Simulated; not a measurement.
## BeTe (F-43m): the gap up the ladder of methods

Wanted: a ladder of band gaps for BeTe (F-43m), from density functionals to G0W0.

Calculated with an electronic-structure code; density functionals, hybrids and G0W0, plane waves, PAW.

**The experiments to reproduce.**

- Gap 2.8 eV: absolute (indirect, Gamma to X) gap, second literature value; film (quoted from earlier experiment) (quoted in “The band structure of BeTe - a combined experimental and theoretical study”, 1997, arxiv:cond-mat/9712266).

- Gap 2.7 eV: absolute (indirect, Gamma to X) gap; bulk crystal (quoted from earlier experiment) (quoted in “The band structure of BeTe - a combined experimental and theoretical study”, 1997, arxiv:cond-mat/9712266).

## Step 1: The starting structure

Symmetry: F-43m, No. 216, cubic system. The conventional cell has a = 5.663 Å, b = 5.663 Å, c = 5.663 Å, α = 90.00°, β = 90.00°, γ = 90.00°. Nearest to Be lie 4 Te at 2.45 Å. Nearest to Te lie 4 Be at 2.45 Å. Farther neighbours and most contacts between anions are not listed.

The cell and positions are those that the Materials Project relaxed with its own functionals (PBE, PBE+U or r2SCAN), kept fixed. Spin-orbit coupling is left out unless a step names it.

The logs state that the PAW files were generated under PBE.

## Step 2: LDA on the 8×8×8 mesh

This step: DFT, LDA, plane waves, PAW; PAW set soft_1.

Contents of input.yaml:

```yaml
crystal:
  lattice:
    - [0.0, 2.8314587876, 2.8314587876]
    - [2.8314587876, 0.0, 2.8314587876]
    - [2.8314587876, 2.8314587876, 0.0]
  atoms:
    - { symbol: Be, position: [0.0, 0.0, 0.0] }
    - { symbol: Te, position: [0.75, 0.75, 0.75] }
kpoints:
  mp_grid: { grid: [8, 8, 8] }
  band_path:
    path:
      - [0.0, 0.0, 0.0]
      - [-0.5, -0.5, 0.0]
      - [-0.375, -0.375, 0.25]
      - [-0.375, 0.0, 0.375]
      - [0.0, 0.0, 0.5]
      - [-0.5, -0.25, 0.25]
    npoints: 1
hamiltonian:
  xc: lda
  pseudopotentials: { kind: paw, paw: { folder: soft_1 }, xc_functional: pbe }
scf:
  occupations: { method: fixed }
  n_extra_bands: 4
output:
  eigenvalues: true
```

Launch:

```console
$ dft run input.yaml --threads 3 --pin off --max-ram 92160MiB --backend cuda --events-out ev --progress --plain --runs-dir out --devices 1 --max-vram 13GiB
```

Numbers of over 12 decimals in the logs are rounded to 6 here.

The program printed:

```text
scf.n_extra_bands = 4 over 9 filled bands (N_el = 18.0): the run solves 13 bands
GPUs: using 1 of 1 available (devices: 1).
Engine: dft, x86_64-unknown-linux-gnu
Pseudopotentials: kind: paw
Pseudopotential: Be, paw, valence charge 2, recommended cutoff 420 eV (normal), soft_1/Be.paw
Pseudopotential: Te, paw, valence charge 16, recommended cutoff 420 eV (normal), soft_1/Te.paw
Functional definition: SPW92
  exchange = slater_x
  correlation = pw_c
device memory: the entry about to start is reckoned to put 0.7 GiB on a device that reports 40.4 GiB free (of which the cap on the GPU budget leaves the run 13.0 GiB)
GPU FFT provider: cuFFT
GPU libraries: cuBLAS 13.8.2, cuFFT 12.4.0, cuSOLVER 12.3.4
Crystal: 2 atoms, lattice volume = 45.401 Å³
Basis set: ecut = 420 eV, 893 PW (Γ)
Bands: 13, of which v1, the nominal top of the filled ones, is band 9 counted from 1 (8 counted from 0)
Symmetry: 24 space group operations
Space group: F-43m (ITA 216), of the structure as read, at distance tolerance 3.6e-5 Å
k-points: 29 of 512 (time reversal used)
Non-local potential: Be, projectors of the file, l = 0: 2, l = 1: 2, l = 2: 1
Non-local potential: Te, projectors of the file, l = 0: 2, l = 1: 2, l = 2: 2, l = 3: 1
PAW form: soft (Blöchl's): semilocal exchange-correlation on the pseudo side does not see the compensation charge
PAW frozen core: Be, regenerated for the run's functional, and the local potential with it (the file was generated under x = pbe(κ = 0.804, μ = 0.219515), c = pbe(β = 0.066725))
PAW frozen core: Te, regenerated for the run's functional, and the local potential with it (the file was generated under x = pbe(κ = 0.804, μ = 0.219515), c = pbe(β = 0.066725))
PAW one-centre angular grid: Be, 110 points (default); XC on 64 Gauss nodes
PAW one-centre angular grid: Te, 590 points (default); XC on 64 Gauss nodes
Initial density: superposition of atomic densities (chi_scale 0.1, normalization cell, long waves kept (reshape's long-wave potential 0.00 eV rms))
Initial wavefunctions: pseudopotential atomic-orbital guess
GPU buffer pool allocated for 19683 grid points (all kernels)
GPU transforms: local potential and band sums: pruned to the plane-wave sphere, on 25×27×27
Functional: x = slater, c = lda
SCF iter   1: F=—  HF=-6916.345936 eV  |F-HF|=—  |Δ(HF+E_count)|=         —  Δρ=2.85e-2  dr2=4.49e-1  ethr=3.10e-3  ⟨swp⟩=4.8  Hψ=2156  notcnv=0  defer=47
preconditioner: auto → none  [insulator: Δε(μ)=2.067 eV  Ē_g=10.177 eV  n_scr=14 (ndim 8)  ℏωp=15.6 eV  f_vac=0.000  ε∞_Penn≈3.3]
SCF iter   2: F=—  HF=-6916.208290 eV  |F-HF|=—  |Δ(HF+E_count)|=   1.38e-1  Δρ=1.11e-2  dr2=5.07e-2  ethr=2.50e-3  ⟨swp⟩=2.0  Hψ=680  notcnv=0  defer=47
SCF iter   3: F=—  HF=-6916.197694 eV  |F-HF|=—  |Δ(HF+E_count)|=   1.06e-2  Δρ=2.11e-3  dr2=1.47e-3  ethr=2.82e-4  ⟨swp⟩=2.0  Hψ=560  notcnv=0  defer=51
SCF iter   4: F=—  HF=-6916.197445 eV  |F-HF|=—  |Δ(HF+E_count)|=   2.48e-4  Δρ=6.71e-4  dr2=1.40e-4  ethr=8.18e-6  ⟨swp⟩=3.2  Hψ=788  notcnv=0  defer=51
SCF iter   5: F=—  HF=-6916.197379 eV  |F-HF|=—  |Δ(HF+E_count)|=   6.61e-5  Δρ=9.43e-5  dr2=1.47e-6  ethr=7.76e-7  ⟨swp⟩=2.6  Hψ=643  notcnv=0  defer=51
SCF iter   6: F=—  HF=-6916.197450 eV  |F-HF|=—  |Δ(HF+E_count)|=   7.11e-5  Δρ=6.38e-6  dr2=8.40e-9  ethr=5.56e-10  ⟨swp⟩=7.0  Hψ=1891  notcnv=0
SCF iter   7: F=-6916.197450 eV  HF=-6916.197450 eV  |F-HF|=1.87e-10  |Δ(HF+E_count)|=   3.40e-9  Δρ=5.86e-7  dr2=2.84e-10  ethr=4.66e-11  ⟨swp⟩=1.0  Hψ=986  notcnv=0
SCF 1 converged in 7 iterations: F = -6916.197450 eV  dr2 = 2.84e-10
[...]
device memory: the entry about to start is reckoned to put 0.7 GiB on a device that reports 44.2 GiB free (of which the cap on the GPU budget leaves the run 13.0 GiB)
NSCF: frozen V_eff on 6 k-points
SCF converged after 7 iterations
Free energy (F): -6916.197450 eV
Harris-Foulkes:  -6916.197450 eV  (|F-HF|=1.87e-10)
Internal energy: -6916.197450 eV  (E = F + TS)
E sigma→0 (E₀):  -6916.197450 eV
Fermi energy:    6.912537 eV
--- Per-component energies (eV) ---
  E_band       = -275.147486
  E_kinetic    = 192.798206
  E_local      = -1759.943086  (includes V_loc(G=0)·N_el)
  E_nonlocal   = 77.291216
  E_hartree    = 871.177887
  E_xc         = -140.809461
  E_vxc        = -121.708249  (∫ρ·V_xc dr)
  E_paw        = -4576.579998  (= ΣΔE_a)
  E_vpaw       = -405.940655  (= ΣTr[D̂ρ^β])
  E_aug_tail   = 0.000070  (compensation charges beyond the density's cutoff)
  E_ewald      = -1580.841214
  E_core_change = 0.708929  (= ΣΔE_core)
  E_smearing   = -0.000000  (= −TS)
  E_closure    = -0.000000  (closes the sum)
  Σ components = -6916.197450   (vs F -6916.197450, Δ=0.00e0)
--- Band table (eV; the first three rows and the last of 29) ---
  k-point 0: bands = [... 5 lower, -5.3284, 6.9125, 6.9125, 6.9125, 10.4825, 10.5428, 10.5428, 10.5428]
  k-point 1: bands = [... 5 lower, -5.1862, 5.6145, 6.6862, 6.6862, 10.3731, 10.8759, 10.8759, 11.8595]
  k-point 2: bands = [... 5 lower, -4.7957, 3.6511, 6.2614, 6.2614, 10.1536, 11.3969, 11.3969, 13.7659]
  k-point 28: bands = [... 5 lower, -3.5582, 2.4681, 3.2981, 3.7802, 12.1182, 12.3700, 12.4439, 13.0707]
```

Elapsed: 10 s, on 1 × NVIDIA H100 80GB HBM3 (shared by 6 runs) with 3 threads of AMD EPYC 7R13 (Zen 3), shared host; peak memory 0.86 GiB; 6.3 s of CPU time.

This step gave:

| Property | Result |
| --- | --- |
| gap | 1.924 eV |
| valence top at | Γ |
| conduction bottom at | X |
| least direct gap | 3.570 eV |

Over mesh and listed points the gap is 1.924 eV, from k = Γ to k = (-0.500, -0.500, 0.000). The least direct gap found is 3.570 eV, at k = Γ.

## Step 3: PBE on the 8×8×8 mesh

Levels along a band path and on the mesh show where this functional puts the band edges.

This step: DFT, PBE, plane waves, PAW; PAW set soft_1.

Contents of input.yaml:

```yaml
crystal:
  lattice:
    - [0.0, 2.8314587876, 2.8314587876]
    - [2.8314587876, 0.0, 2.8314587876]
    - [2.8314587876, 2.8314587876, 0.0]
  atoms:
    - { symbol: Be, position: [0.0, 0.0, 0.0] }
    - { symbol: Te, position: [0.75, 0.75, 0.75] }
kpoints:
  mp_grid: { grid: [8, 8, 8] }
  band_path:
    path:
      - [[0.0, 0.0, 0.0], [-0.5, -0.5, 0.0], [-0.375, -0.375, 0.25]]
      - [[-0.375, 0.0, 0.375], [0.0, 0.0, 0.0], [0.0, 0.0, 0.5], [-0.5, -0.25, 0.25], [-0.5, -0.5, 0.0]]
    npoints: 10
hamiltonian:
  xc: pbe
  pseudopotentials: { kind: paw, paw: { folder: soft_1 } }
scf:
  occupations: { method: fermi_dirac, width: 0.02 }
  n_extra_bands: 4
output:
  eigenvalues: true
  write_density: true
  write_potential: true
  elf: true
  volumetric_format: npy
```

The program printed:

```text
[...]
GPUs: using 1 of 1 available (devices: 1).
[...]
GPU FFT provider: cuFFT
GPU libraries: cuBLAS 13.8.2, cuFFT 12.4.0, cuSOLVER 12.3.4
Crystal: 2 atoms, lattice volume = 45.401 Å³
Basis set: ecut = 420 eV, 893 PW (Γ)
Bands: 13, of which v1, the nominal top of the filled ones, is band 9 counted from 1 (8 counted from 0)
Symmetry: 24 space group operations
[...]
k-points: 29 of 512 (time reversal used)
[...]
GPU buffer pool allocated for 19683 grid points (all kernels)
[...]
SCF iter   1: F=—  HF=-7073.662400 eV  |F-HF|=—  |Δ(HF+E_count)|=         —  Δρ=3.03e-2  dr2=4.90e-1  ethr=3.10e-3  ⟨swp⟩=7.1  Hψ=2711  notcnv=0
[...]
SCF iter   7: F=-7073.540101 eV  HF=-7073.540101 eV  |F-HF|=7.73e-11  |Δ(HF+E_count)|=   6.03e-8  Δρ=6.97e-7  dr2=3.69e-10  ethr=1.38e-10  ⟨swp⟩=1.0  Hψ=986  notcnv=0
SCF 1 converged in 7 iterations: F = -7073.540101 eV  dr2 = 3.69e-10
[...]
NSCF: frozen V_eff on 62 k-points, pencils in batches of 32, up to order 60
SCF converged after 7 iterations
Free energy (F): -7073.540101 eV
[...]
Internal energy: -7073.540101 eV  (E = F + TS)
E sigma→0 (E₀):  -7073.540101 eV
Fermi energy:    8.188700 eV
[...]
--- Band table (eV; the first three rows and the last of 29) ---
  k-point 0: bands = [... 5 lower, -5.0150, 7.1755, 7.1755, 7.1755, 10.8163, 10.8163, 10.8163, 10.8800]
  k-point 1: bands = [... 5 lower, -4.8711, 5.8844, 6.9481, 6.9481, 10.6967, 11.1523, 11.1523, 12.1979]
  k-point 2: bands = [... 5 lower, -4.4752, 3.9177, 6.5213, 6.5213, 10.4636, 11.6781, 11.6781, 14.1330]
  k-point 28: bands = [... 5 lower, -3.2090, 2.6702, 3.5758, 4.0545, 12.4729, 12.7135, 12.7670, 13.3139]
```

The job ended after 6.4 s (1 × NVIDIA H100 80GB HBM3 (shared by 6 runs) with 3 threads; peak memory 0.9 GiB).

Numbers from this step:

| Quantity | Value |
| --- | --- |
| filled bands | 9 |
| gap | 2.026 eV |
| valence top at | Γ |
| conduction bottom at | X |
| least direct gap | 3.641 eV |

Over mesh and path the gap is 2.026 eV, from k = Γ to k = (-0.500, -0.500, 0.000). The least direct gap found is 3.641 eV, at k = Γ. PBE against LDA: 2.026 − 1.924 = +0.102 eV, with the same mesh, files and cutoff, and both edges at the same k points.

## Step 4: PBE+SOC on the 8×8×8 mesh

This run has two-component orbitals with spin-orbit coupling.

This step: DFT, PBE with spin-orbit coupling, plane waves, PAW; PAW set soft_1.

Contents of input.yaml:

```yaml
crystal:
  lattice:
    - [0.0, 2.8314587876, 2.8314587876]
    - [2.8314587876, 0.0, 2.8314587876]
    - [2.8314587876, 2.8314587876, 0.0]
  atoms:
    - { symbol: Be, position: [0.0, 0.0, 0.0] }
    - { symbol: Te, position: [0.75, 0.75, 0.75] }
kpoints:
  mp_grid: { grid: [8, 8, 8] }
  band_path:
    path:
      - [0.0, 0.0, 0.0]
      - [-0.5, -0.5, 0.0]
      - [-0.375, -0.375, 0.25]
      - [-0.375, 0.0, 0.375]
      - [0.0, 0.0, 0.5]
      - [-0.5, -0.25, 0.25]
    npoints: 1
hamiltonian:
  xc: pbe
  pseudopotentials: { kind: paw_fr, paw: { folder: soft_1 } }
scf:
  occupations: { method: fixed }
  n_extra_bands: 8
magnetization:
  noncollinear: true
  spin_orbit: true
output:
  eigenvalues: true
```

The program printed:

```text
[...]
GPUs: using 1 of 1 available (devices: 1).
[...]
non-collinear run that drives no moment, with spin-orbit: no starting moment large enough to seed its density (crystal.atoms[].spin), no starting occupations that ask for one, no magnetisation constraint and no magnetic field, so the semilocal B_xc is pinned to zero
[...]
GPU FFT provider: cuFFT
[...]
k-point 0: bands = [... 14 lower, 7.4659, 7.4659, 7.4659, 7.4659, 10.7774, 10.7774, 10.8395, 10.8395, ... 4 higher]
  k-point 1: bands = [... 14 lower, 6.7739, 6.7739, 7.2202, 7.2213, 10.6977, 10.6977, 11.1088, 11.1088, ... 4 higher]
  k-point 2: bands = [... 14 lower, 6.2614, 6.2614, 6.7714, 6.7731, 10.4655, 10.4655, 11.6224, 11.6224, ... 4 higher]
  k-point 28: bands = [... 14 lower, 3.2879, 3.7488, 4.0694, 4.1277, 12.4103, 12.4569, 12.7092, 12.7141, ... 4 higher]
[key lines of the parts left out:]
SCF converged after 7 iterations
Magnetization: |M| = 0.0000 μB,  M = (+0.0000, +0.0000, +0.0000) μB
Free energy (F): -7076.239587 eV
Fermi energy:    7.465860 eV
```

Wall time 11 s (1 × NVIDIA H100 80GB HBM3 (shared by 6 runs) with 3 threads); peak memory 0.9 GiB.

Numbers from this step:

```
gap                  : 1.736 eV
valence top at       : Γ
conduction bottom at : X
least direct gap     : 3.312 eV
```

Over mesh and listed points the gap is 1.736 eV, from k = Γ to k = (-0.500, -0.500, 0.000). The least direct gap found is 3.312 eV, at k = Γ. PBE+SOC against PBE: 1.736 − 2.026 = −0.290 eV, with the same mesh, set of files (read in its fully relativistic form for the spin-orbit run) and cutoff, and both edges at the same k points. The spin-orbit run sees mesh and listed points alone, so its gap is an upper bound: the coupling can move an edge off these points, the more so as this crystal has no centre of inversion, and the change over the zone, its sign included where it is small, is not known.

## Step 5: r2SCAN on the 8×8×8 mesh

r2SCAN is a meta-GGA: it depends on the kinetic-energy density as well as on the density and its gradient.

This step: DFT, r2SCAN, plane waves, PAW; PAW set soft_1.

input.yaml, the sections that differ from step 4:

```yaml
hamiltonian:
  xc: r2scan
  pseudopotentials: { kind: paw, paw: { folder: soft_1 } }
scf:
  occupations: { method: fixed }
  n_extra_bands: 4
output:
  eigenvalues: true
  write_density: true
  write_potential: true
  elf: true
  volumetric_format: npy
# crystal, kpoints: as in step 4
# magnetization: removed
```

The program printed:

```text
[...]
GPUs: using 1 of 1 available (devices: 1).
[...]
GPU FFT provider: cuFFT
GPU libraries: cuBLAS 13.8.2, cuFFT 12.4.0, cuSOLVER 12.3.4
Crystal: 2 atoms, lattice volume = 45.401 Å³
Basis set: ecut = 500 eV, 1139 PW (Γ), exchange–correlation on 120×120×120 points (64 copies of the dense FFT grid, shifted against one another)
[...]
Fermi energy:    7.011388 eV
[...]
--- Band table (eV; the first three rows and the last of 29) ---
  k-point 0: bands = [... 5 lower, -5.6650, 7.0114, 7.0114, 7.0114, 11.0560, 11.0560, 11.0560, 11.3801]
  k-point 1: bands = [... 5 lower, -5.5113, 5.7054, 6.7793, 6.7793, 11.0214, 11.4056, 11.4056, 12.6240]
  k-point 2: bands = [... 5 lower, -5.0874, 3.6541, 6.3380, 6.3380, 10.7777, 11.9522, 11.9522, 14.6353]
  k-point 28: bands = [... 5 lower, -3.7156, 2.2903, 3.2807, 3.7915, 12.6945, 13.1198, 13.1980, 13.6150]
[key lines of the parts left out:]
SCF converged after 7 iterations
Free energy (F): -7089.170955 eV
```

The job ended after 7.9 s (1 × NVIDIA H100 80GB HBM3 (shared by 6 runs) with 3 threads; peak memory 0.92 GiB).

This step gave:

```
gap                  : 2.385 eV
valence top at       : Γ
conduction bottom at : X
least direct gap     : 4.045 eV
```

Over mesh and listed points the gap is 2.385 eV, from k = Γ to k = (-0.500, -0.500, 0.000). The least direct gap found is 4.045 eV, at k = Γ. r2SCAN against PBE: 2.385 − 2.026 = +0.359 eV. The runs also differ in plane-wave cutoff (420 eV and 500 eV), so how much of this comes from the functional alone is not known.

## Step 6: HSE06 on the 4×4×4 mesh

HSE06 mixes in a quarter of exact exchange at short range.

This step: DFT, HSE06, plane waves, PAW; PAW set soft_1.

input.yaml, the sections that differ from step 5:

```yaml
kpoints:
  mp_grid: { grid: [4, 4, 4] }
  band_path:
    path:
      - [0.0, 0.0, 0.0]
      - [-0.5, -0.5, 0.0]
      - [-0.375, -0.375, 0.25]
      - [-0.375, 0.0, 0.375]
      - [0.0, 0.0, 0.5]
      - [-0.5, -0.25, 0.25]
    npoints: 1
hamiltonian:
  xc: hse06
  pseudopotentials: { kind: paw, paw: { folder: soft_1 } }
output:
  eigenvalues: true
# crystal, scf: as in step 5
```

The program printed:

```text
[...]
GPUs: using 1 of 1 available (devices: 1).
[...]
davidson cushion auto → on  (no smearing: the cushion is to keep the highest requested band from converging to the state above it; pin scf.eigensolver.cushion to override)
[...]
GPU FFT provider: cuFFT
GPU libraries: cuBLAS 13.8.2, cuFFT 12.4.0, cuSOLVER 12.3.4
Crystal: 2 atoms, lattice volume = 45.401 Å³
Basis set: ecut = 420 eV, 893 PW (Γ)
[...]
E sigma→0 (E₀):  -7078.205964 eV
Fermi energy:    6.726682 eV
[...]
--- Band table (eV; the first three rows and the last of 8) ---
  k-point 0: bands = [... 5 lower, -6.6285, 6.7267, 6.7267, 6.7267, 11.2178, 11.2178, 11.2178, 11.4080]
  k-point 1: bands = [... 5 lower, -6.0180, 3.2029, 6.0303, 6.0303, 10.8683, 12.1289, 12.1289, 14.7702]
  k-point 2: bands = [... 5 lower, -5.1443, 0.7537, 5.5354, 5.5354, 10.6007, 12.2208, 12.2208, 15.5481]
  k-point 7: bands = [... 5 lower, -4.5613, 1.7427, 2.8225, 3.3640, 12.8154, 13.2181, 13.3230, 13.8757]
[key lines of the parts left out:]
Free energy (F): -7078.205964 eV
```

Run time: 17 s. Hardware: 1 × NVIDIA H100 80GB HBM3 (shared by 6 runs) with 3 threads; peak memory 1 GiB.

This step gave:

| Quantity | Value |
| --- | --- |
| gap | 2.715 eV |
| valence top at | Γ |
| conduction bottom at | X |
| least direct gap | 4.491 eV |
| exact-exchange fraction | 0.25 |

Over mesh and listed points the gap is 2.715 eV, from k = Γ to k = (-0.500, -0.500, 0.000). The least direct gap found is 4.491 eV, at k = Γ. HSE06 against PBE: 2.715 − 2.026 = +0.689 eV. The runs also differ in mesh (8×8×8 and 4×4×4), so how much of this comes from the functional alone is not known.

## Step 7: PBE0 on the 4×4×4 mesh

PBE0 mixes in a quarter of exact exchange at all distances.

This step: DFT, PBE0, plane waves, PAW; PAW set soft_1.

Edit input.yaml of step 6 so:

```diff
@@ -20,3 +20,3 @@
 hamiltonian:
-  xc: hse06
+  xc: pbe0
   pseudopotentials: { kind: paw, paw: { folder: soft_1 } }
```

The program printed:

```text
[...]
GPUs: using 1 of 1 available (devices: 1).
[...]
GPU FFT provider: cuFFT
GPU libraries: cuBLAS 13.8.2, cuFFT 12.4.0, cuSOLVER 12.3.4
Crystal: 2 atoms, lattice volume = 45.401 Å³
Basis set: ecut = 420 eV, 893 PW (Γ)
Bands: 13, of which v1, the nominal top of the filled ones, is band 9 counted from 1 (8 counted from 0)
Symmetry: 24 space group operations
[...]
k-points: 8 of 64 (time reversal used)
[...]
E sigma→0 (E₀):  -7077.409916 eV
Fermi energy:    6.384917 eV
[...]
--- Band table (eV; the first three rows and the last of 8) ---
  k-point 0: bands = [... 5 lower, -7.0540, 6.3849, 6.3849, 6.3849, 11.5709, 11.5709, 11.5709, 11.7516]
  k-point 1: bands = [... 5 lower, -6.4417, 2.8054, 5.6804, 5.6804, 11.2176, 12.4939, 12.4939, 15.1477]
  k-point 2: bands = [... 5 lower, -5.5629, 0.3204, 5.1728, 5.1728, 10.9485, 12.5857, 12.5857, 15.9077]
  k-point 7: bands = [... 5 lower, -4.9773, 1.3281, 2.4186, 2.9741, 13.1721, 13.5828, 13.7012, 14.2651]
[key lines of the parts left out:]
Free energy (F): -7077.409916 eV
```

It took 17 s on 1 × NVIDIA H100 80GB HBM3 (shared by 6 runs) with 3 threads; peak memory 1 GiB; 12 s of CPU time.

Numbers from this step:

| Quantity | Value |
| --- | --- |
| gap | 3.386 eV |
| valence top at | Γ |
| conduction bottom at | X |
| least direct gap | 5.186 eV |
| exact-exchange fraction | 0.25 |

Over mesh and listed points the gap is 3.386 eV, from k = Γ to k = (-0.500, -0.500, 0.000). The least direct gap found is 5.186 eV, at k = Γ. PBE0 against HSE06: 3.386 − 2.715 = +0.671 eV, with the same mesh, files and cutoff, and both edges at the same k points.

(Continued in part 2 of 2.)

[Paths, hosts, dates, memory and timing lines, banners, echoed tables and standing remarks are left out of the program output.]

[Logs are printed without paths, hosts, clocks, repeated set-up lines and the standing remarks that a program may print on its own settings, such as how far it seeks lower states.]

[Runs of the session that timed out or met a known fault of the program may be left out.]

[Cells called generated may have been cut or substituted from an entry of the Crystallography Open Database or the Materials Project.]

[Hosts, paths, dates, database ids (printed as entryN), source tags and the programs' standing remarks are cut or masked in the printed files.]

[Where an RPA ε∞ is given, it is that of the G0W0 mesh and is not shown converged in it. Names of k-points follow the symmetry that the program found, which can be lower than the space group named. Band edges on a path are those of the sampled points; other points can move an edge, and change direct to indirect where valleys lie close.]

[Hybrid gaps are those of their k-mesh and are not shown converged in it.]
